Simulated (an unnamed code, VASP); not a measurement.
**Re, level by level in two programs**

```
CELL_PARAMETERS angstrom
2.79713 0.00000 0.00000
-1.39857 2.42239 0.00000
0.00000 0.00000 4.51687
ATOMIC_POSITIONS crystal
Re 0.66667 0.33333 0.75000
Re 0.33333 0.66667 0.25000
```

Change from the starting cell: volume scaled by 1.04.

Single points on this cell with VASP 6.6.1 and the unnamed code. Each row is one pair of runs. Alike in all rows: spin: off; k mesh: 11 × 11 × 6; smearing: fermi-dirac, width 0.05 eV; VASP's potentials, cutoff: VASP PAW PBE potentials, release 64 (Re), 520 eV.

| level | unnamed code's potentials, cutoff | gap on the k mesh at the Fermi level (eV), VASP | gap on the k mesh at the Fermi level (eV), the unnamed code | pressure (GPa), VASP | pressure (GPa), the unnamed code | largest component of the traceless stress (GPa), VASP | largest component of the traceless stress (GPa), the unnamed code |
| --- | --- | --- | --- | --- | --- | --- | --- |
| PBE | unnamed-code PAW earlier set, 560 eV | none | ? | -8.7 | ? | 0.08 | ? |
| PBE | unnamed-code PAW, 420 eV | none | none | -8.7 | -8.0 | 0.08 | 0.23 |
| PBE | SPMS NC, 435 eV | none | none | -8.7 | -8.0 | 0.08 | 0.25 |

Problem. Fill in what the unnamed code gave in row 1.

Solution. gap on the k mesh at the Fermi level (eV): none; pressure (GPa): -7.8; largest component of the traceless stress (GPa): 0.23.

A gap of «none» marks a metal or a gap that the smearing closes.

Wall times: PBE single point in the unnamed code (3 runs), 0.92 to 1.8 s each on 1 to 2 threads. They ran on various Arm Neoverse and Intel Xeon processors. The times give a sense of scale, and aren't a controlled comparison. The hosts were shared, so the times are rough. The unnamed code was a development build.
